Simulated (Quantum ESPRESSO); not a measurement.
# Ba2HN (R-3m) in Quantum ESPRESSO: tuning ranks

Aim: find the choice of ranks that runs Ba2HN fastest, at PBE. This setting moves, with any that are tied to it; all else stays.

Program: Quantum ESPRESSO 7.5. These are calculated values, not measurements. Logs are shortened: lines on timing, memory, paths and dates and some standing lists are left out, and cuts for length are marked.

**1. The structure**

The structure is trigonal, space group R-3m (No. 166). The conventional cell has a = 4.026 Å, b = 4.026 Å, c = 20.493 Å, α = 90.00°, β = 90.00°, γ = 120.00°. Around Ba (site symmetry 3m) lie 3 N at 2.77 Å and 3 H at 3.01 Å. N (site symmetry -3m) is surrounded by 6 Ba at 2.77 Å. H (site symmetry -3m) has 6 Ba at 3.01 Å as nearest neighbours.

**2. With ranks 56**

pw.in reads:

```
&CONTROL
  calculation = 'scf'
  prefix = 'pwscf'
  outdir = './tmp'
  pseudo_dir = './pseudo'
  tprnfor = .true.
  tstress = .true.
  disk_io = 'nowf'
/
&SYSTEM
  ibrav = 0
  nat = 4
  ntyp = 3
  ecutwfc = 84
  nbnd = 20
  occupations = 'smearing'
  smearing = 'fd'
  degauss = 0.00999582
/
&ELECTRONS
  conv_thr = 8d-10
  electron_maxstep = 80
  mixing_beta = 0.5
/
ATOMIC_SPECIES
Ba   137.3270 Ba.upf
N     14.0070 N.upf
H      1.0080 H.upf
CELL_PARAMETERS angstrom
   2.0130000000    1.1622060919    6.8310000000
  -2.0130000000    1.1622060919    6.8310000000
   0.0000000000   -2.3244121838    6.8310000000
ATOMIC_POSITIONS crystal
Ba     0.7599600000    0.7599600000    0.7599600000
Ba     0.2400400000    0.2400400000    0.2400400000
N      0.5000000000    0.5000000000    0.5000000000
H      0.0000000000    0.0000000000    0.0000000000
K_POINTS automatic
8 8 8 0 0 0
```

Potentials or basis: PseudoDojo 0.4.1 SR PBE standard.

Run with:

```sh
$ OMP_NUM_THREADS=1 mpirun -n 56 pw.x -nk 8 -in pw.in > pw.out
```

pw.out:

```text
This program is part of the open-source Quantum ESPRESSO suite
     for quantum simulation of materials; please cite
[... 6 lines left out ...]
     using ibrav=0 with symmetry is DISCOURAGED, use correct ibrav instead

     K-points division:     npool     =       8
     Subspace diagonalization in iterative solution of the eigenvalue problem:
     a serial algorithm will be used

     --------------------
     sticks:   dense  smooth     PW     G-vecs:    dense   smooth      PW
     Min         381     381    113                 9630     9630    1560
     Max         381     381    114                 9631     9631    1562
     Sum        2667    2667    793                67413    67413   10925

     Using Slab Decomposition

     bravais-lattice index     =            0
     lattice parameter (alat)  =      13.6356  a.u.
     unit-cell volume          =     647.0816 (a.u.)^3
     number of atoms/cell      =            4
     number of atomic types    =            3
     number of electrons       =        26.00
     number of Kohn-Sham states=           20
     kinetic-energy cutoff     =      84.0000  Ry
     charge density cutoff     =     336.0000  Ry
     scf convergence threshold =      8.0E-10
     mixing beta               =       0.5000
     number of iterations used =            8  plain     mixing
     Exchange-correlation= PBE
                           (   1   4   3   4   0   0   0)

     celldm(1)=  13.635582  celldm(2)=   0.000000  celldm(3)=   0.000000
     celldm(4)=   0.000000  celldm(5)=   0.000000  celldm(6)=   0.000000

     crystal axes: (cart. coord. in units of alat)
               a(1) = (   0.278977   0.161068   0.946694 )
               a(2) = (  -0.278977   0.161068   0.946694 )
               a(3) = (   0.000000  -0.322135   0.946694 )

     reciprocal axes: (cart. coord. in units 2 pi/alat)
               b(1) = (  1.792260  1.034762  0.352103 )
               b(2) = ( -1.792260  1.034762  0.352103 )
               b(3) = (  0.000000 -2.069524  0.352103 )

     PseudoPot. # 1 for Ba read from file:
     Ba.upf
     Pseudo is Norm-conserving + core correction, Zval = 10.0
     Generated using ONCVPSP code by D. R. Hamann
     Using radial grid of 1958 points,  6 beta functions with:
                l(1) =   0
                l(2) =   0
                l(3) =   1
                l(4) =   1
                l(5) =   2
                l(6) =   2

     PseudoPot. # 2 for N  read from file:
     N.upf
     Pseudo is Norm-conserving + core correction, Zval =  5.0
     Generated using ONCVPSP code by D. R. Hamann
     Using radial grid of 1058 points,  4 beta functions with:
                l(1) =   0
                l(2) =   0
                l(3) =   1
                l(4) =   1

     PseudoPot. # 3 for H  read from file:
     H.upf
     Pseudo is Norm-conserving, Zval =  1.0
     Generated using ONCVPSP code by D. R. Hamann
     Using radial grid of 1166 points,  3 beta functions with:
                l(1) =   0
                l(2) =   0
                l(3) =   1

     atomic species   valence    mass     pseudopotential
     Ba               10.00   137.32700     Ba( 1.00)
     N                 5.00    14.00700     N ( 1.00)
     H                 1.00     1.00800     H ( 1.00)

     12 Sym. Ops., with inversion, found

   Cartesian axes

     site n.     atom                  positions (alat units)
         1        Ba     tau(   1) = (   0.0000000   0.0000000   2.1583479  )
         2        Ba     tau(   2) = (  -0.0000000   0.0000000   0.6817330  )
         3        N      tau(   3) = (   0.0000000   0.0000000   1.4200405  )
         4        H      tau(   4) = (   0.0000000   0.0000000   0.0000000  )

     number of k points=    65  Fermi-Dirac smearing, width (Ry)=  0.0100
                       cart. coord. in units 2pi/alat
        k(    1) = (   0.0000000   0.0000000   0.0000000), wk =   0.0039062
        k(    2) = (   0.0000000  -0.2586905   0.0440128), wk =   0.0234375
        k(    3) = (   0.0000000  -0.5173809   0.0880257), wk =   0.0234375
        k(    4) = (   0.0000000  -0.7760714   0.1320385), wk =   0.0234375
        k(    5) = (   0.0000000   1.0347619  -0.1760513), wk =   0.0117188
        k(    6) = (  -0.2240325  -0.1293452   0.0880257), wk =   0.0234375
[... 57 lines left out ...]
        k(   64) = (   1.5682277   0.6467262  -0.1760513), wk =   0.0234375
        k(   65) = (   0.0000000   0.0000000  -0.5281540), wk =   0.0039062

     Dense  grid:    67413 G-vectors     FFT dimensions: (  80,  80,  80)

     Initial potential from superposition of free atoms

     starting charge      25.9669, renormalised to      26.0000
     Starting wfcs are   15 randomized atomic wfcs +    5 random wfcs

     Self-consistent Calculation

     iteration #  1     ecut=    84.00 Ry     beta= 0.50
     Davidson diagonalization with overlap
     ethr =  1.00E-02,  avg # of iterations =  6.9

     total energy              =    -133.67906488 Ry
     estimated scf accuracy    <       1.70961908 Ry

     iteration #  2     ecut=    84.00 Ry     beta= 0.50
     Davidson diagonalization with overlap
     ethr =  6.58E-03,  avg # of iterations =  2.5
[... 71 lines left out ...]
     total energy              =    -134.41769232 Ry
     estimated scf accuracy    <          5.8E-09 Ry

     iteration # 13     ecut=    84.00 Ry     beta= 0.50
     Davidson diagonalization with overlap
     ethr =  2.22E-11,  avg # of iterations =  2.6

     End of self-consistent calculation

          k = 0.0000 0.0000 0.0000 (  8389 PWs)   bands (ev):

   -19.1717 -18.9991  -5.6255  -3.9470  -3.9470  -3.8635  -3.8223  -3.8223
    -2.1398   4.9276   6.3562   7.2102   7.2102  11.1497  11.1551  11.4071
    11.4071  12.4163  13.0951  13.0952

          k = 0.0000-0.2587 0.0440 (  8386 PWs)   bands (ev):

   -19.1500 -18.9898  -5.5744  -4.1481  -4.0350  -3.9951  -3.8638  -3.8434
    -2.0239   4.9145   6.6012   7.2822   7.3833  10.5895  11.1189  11.3556
    11.5821  12.0437  12.6633  13.0285
[... 235 lines left out ...]
          k = 1.1202 0.1293-0.2201 (  8431 PWs)   bands (ev):

   -18.9768 -18.9552  -5.5726  -4.8127  -4.6908  -4.3494  -4.1236  -4.0321
    -1.9347   5.3513   7.2543   7.6095   7.6992   9.6221  10.1784  11.2602
    11.6958  13.1755  13.9506  14.4612

          k = 1.1202-0.1293-0.1761 (  8426 PWs)   bands (ev):

   -18.9742 -18.9579  -5.5447  -4.7826  -4.6693  -4.4271  -4.1166  -4.0730
    -1.9129   5.4396   7.3781   7.3975   7.7132   9.8138  10.4891  10.6384
    11.9471  12.9764  14.1007  14.3004

          k = 0.8961 0.5174-0.2201 (  8420 PWs)   bands (ev):

   -19.0028 -18.9519  -5.7197  -4.9573  -4.2886  -4.2734  -3.9938  -3.9464
    -2.0992   5.4507   6.6942   7.4569   7.6021   8.9868  10.3944  11.8419
    12.6842  13.6912  14.2545  14.4369
[... 121 lines left out ...]
          k = 0.0000 0.0000-0.5282 (  8432 PWs)   bands (ev):

   -19.1490 -19.0232  -5.4372  -4.2207  -3.9262  -3.9262  -3.8442  -3.8442
    -1.9760   4.8416   6.9591   7.2405   7.2405   9.5819  11.3862  11.5666
    11.5666  12.4300  12.9544  12.9559

     the Fermi energy is     8.5204 ev

!    total energy              =    -134.41769232 Ry
     estimated scf accuracy    <          1.3E-10 Ry
     smearing contrib. (-TS)   =      -0.00057361 Ry
     internal energy E=F+TS    =    -134.41711871 Ry

     The total energy is F=E-TS. E is the sum of the following terms:
     one-electron contribution =     -22.98528253 Ry
     hartree contribution      =      22.90188408 Ry
     xc contribution           =     -33.57332085 Ry
     ewald contribution        =    -100.76039941 Ry

     convergence has been achieved in  13 iterations

     Forces acting on atoms (cartesian axes, Ry/au):

     atom    1 type  1   force =     0.00000000   -0.00000000   -0.00054158
     atom    2 type  1   force =    -0.00000000    0.00000000    0.00054158
     atom    3 type  2   force =    -0.00000000    0.00000000   -0.00000000
     atom    4 type  3   force =     0.00000000    0.00000000   -0.00000000

     Total force =     0.000766     Total SCF correction =     0.000003

     Computing stress (Cartesian axis) and pressure

          total   stress  (Ry/bohr**3)                   (kbar)     P=        7.45
   0.00004376  -0.00000000  -0.00000000            6.44       -0.00       -0.00
  -0.00000000   0.00004376  -0.00000000           -0.00        6.44       -0.00
   0.00000000  -0.00000000   0.00006436            0.00       -0.00        9.47

=------------------------------------------------------------------------------=
   JOB DONE.
=------------------------------------------------------------------------------=
```

Wall time 28 s (56 MPI ranks of Arm Neoverse N1, host not shared); peak memory 3.9 GiB.

Results:

```
Free energy            : -1828.8459 eV
Pressure               : 0.7 GPa
Largest force          : 0.014 eV/Å
Band gap on the k mesh : 1.06 eV, indirect (least direct gap 1.37 eV)
```

**3. With ranks 48**

pw.in is that of step 2.

Potentials or basis: PseudoDojo 0.4.1 SR PBE standard.

Run with:

```sh
$ OMP_NUM_THREADS=1 mpirun -n 48 pw.x -nk 8 -in pw.in > pw.out
```

Run time: 33 s. Hardware: 48 MPI ranks of Arm Neoverse N1, host not shared; peak memory 3.4 GiB.

It converged, with:

- Free energy: -1828.8459 eV
- Pressure: 0.7 GPa
- Largest force: 0.014 eV/Å
- Band gap on the k mesh: 1.06 eV, indirect (least direct gap 1.37 eV)

**4. With ranks 28**

pw.in is that of step 3.

Run with:

```sh
$ OMP_NUM_THREADS=1 mpirun -n 28 pw.x -nk 7 -in pw.in > pw.out
```

Run time: 43 s. Hardware: 28 MPI ranks of Arm Neoverse N1, host not shared; peak memory 2.2 GiB.

Results (log left out):

```
Free energy            : -1828.8459 eV
Pressure               : 0.7 GPa
Largest force          : 0.014 eV/Å
Band gap on the k mesh : 1.06 eV, indirect (least direct gap 1.37 eV)
```

**5. With ranks 16**

pw.in is that of step 4.

Run with:

```sh
$ OMP_NUM_THREADS=1 mpirun -n 16 pw.x -nk 8 -in pw.in > pw.out
```

Run time: 72 s. Hardware: 16 MPI ranks of Arm Neoverse N1, host not shared; peak memory 1.9 GiB.

The run converged. Its results:

- Free energy: -1828.8459 eV
- Pressure: 0.7 GPa
- Largest force: 0.014 eV/Å
- Band gap on the k mesh: 1.06 eV, indirect (least direct gap 1.37 eV)

**6. With ranks 8**

pw.in is that of step 5.

Potentials or basis: PseudoDojo 0.4.1 SR PBE standard.

Run with:

```sh
$ OMP_NUM_THREADS=1 mpirun -n 8 pw.x -nk 8 -in pw.in > pw.out
```

Wall time 2.3 min (8 MPI ranks of Arm Neoverse N1, host not shared); peak memory 1.7 GiB.

It converged, with:

| Quantity | Value |
| --- | --- |
| Free energy | -1828.8459 eV |
| Pressure | 0.7 GPa |
| Largest force | 0.014 eV/Å |
| Band gap on the k mesh | 1.06 eV, indirect (least direct gap 1.37 eV) |

**7. With ranks 4**

pw.in is that of step 6.

Run with:

```sh
$ OMP_NUM_THREADS=1 mpirun -n 4 pw.x -nk 4 -in pw.in > pw.out
```

Wall time 4 min (4 MPI ranks of Arm Neoverse N1, host not shared); peak memory 0.88 GiB.

Results (log left out):

| Property | Result |
| --- | --- |
| Free energy | -1828.8459 eV |
| Pressure | 0.7 GPa |
| Largest force | 0.014 eV/Å |
| Band gap on the k mesh | 1.06 eV, indirect (least direct gap 1.37 eV) |

**8. With ranks 2**

pw.in is that of step 7.

Run with:

```sh
$ OMP_NUM_THREADS=1 mpirun -n 2 pw.x -nk 2 -in pw.in > pw.out
```

It took 7.9 min on 2 MPI ranks of Arm Neoverse N1, host not shared; peak memory 0.52 GiB.

It converged, with:

```
Free energy            : -1828.8459 eV
Pressure               : 0.7 GPa
Largest force          : 0.014 eV/Å
Band gap on the k mesh : 1.06 eV, indirect (least direct gap 1.37 eV)
```

**9. With ranks 1**

pw.in is that of step 8.

Potentials or basis: PseudoDojo 0.4.1 SR PBE standard.

Run with:

```sh
$ OMP_NUM_THREADS=1 mpirun -n 1 pw.x -in pw.in > pw.out
```

It took 14 min on 1 MPI rank of Arm Neoverse N1, host not shared; peak memory 0.34 GiB.

Results (log left out):

| Quantity | Value |
| --- | --- |
| Free energy | -1828.8459 eV |
| Pressure | 0.7 GPa |
| Largest force | 0.014 eV/Å |
| Band gap on the k mesh | 1.06 eV, indirect (least direct gap 1.37 eV) |

**10. Summary**

| ranks | energy less the last converged row (meV/atom) | SCF cycles | wall time (s) |
| --- | --- | --- | --- |
| 56 | 0.00 | 13 | 28 |
| 48 | 0.00 | 14 | 33 |
| 28 | 0.00 | 13 | 43 |
| 16 | 0.00 | 13 | 72 |
| 8 | 0.00 | 13 | 140 |
| 4 | 0.00 | 13 | 240 |
| 2 | 0.00 | 14 | 480 |
| 1 | 0.00 | 13 | 850 |

Fastest here: 56 (28 s), level within noise with 48; slowest of those that converged: 1 (850 s). These are single runs, one after another on one machine, so differences under about a fifth mean little.

Caveats: this release of the barium file is off; spin-orbit coupling is left out, which moves the levels of the heavy elements.
